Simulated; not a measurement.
**Relaxing Zr6CoAs2**

Computed with DFT PBE, scalar-relativistic, plane waves, PAW. Cutoff 420 eV, Γ-centred k mesh, Gaussian smearing, no spin polarisation in the final step.

This is the end of a relaxation of cell and atoms.

```xyz
9
Lattice="7.5271 0.0000 0.0000 -3.7636 6.5187 0.0000 0.0000 0.0000 3.5653" Properties=species:S:1:pos:R:3 pbc="T T T"
Zr    1.8629    0.0000    0.0000
Zr    2.8321    4.9054    0.0000
Zr   -0.9314    1.6133    0.0000
Zr   -2.2063    3.8214    1.7827
Zr    1.5573    2.6972    1.7827
Zr    4.4126    0.0000    1.7827
Co    0.0000    0.0000    1.7827
As    0.0000    4.3458    0.0000
As    3.7636    2.1729    0.0000
```

Formation energies are uncorrected and refer to the elements' standard structures at the same level.

(1) What space group does it have?

(2) How far does it lie from the elements in energy?

(3) Is it a metal?

## Answers

(1) P-62m (No. 189). Conventional cell: a = 7.527 Å, c = 3.565 Å. Zr on Wyckoff site f (3 atoms of the primitive cell) has 2 Co at 2.58 Å and 2 As at 2.89 Å (next Zr at 3.11 Å); Zr on Wyckoff site g (3 atoms of the primitive cell) is coordinated by 4 As at 2.88 Å, 6 Zr at 3.11–3.25 Å, 1 Co at 3.11 Å and 2 Zr at 3.57 Å (next Zr at 3.93 Å); Co is coordinated by 6 Zr at 2.58 Å; around As lie 9 Zr at 2.88–2.89 Å.

(2) -0.75 eV/atom.

(3) Yes, bands cross the Fermi level on the 6×6×10 mesh.

The final run used a 6×6×10 mesh on its 9-atom cell and 0.10 eV smearing. The k mesh leaves about 4 meV/atom of noise in metals.

Cost: 2 runs of about 7.2 core-minutes in all, on Arm Neoverse V2 (shared hosts).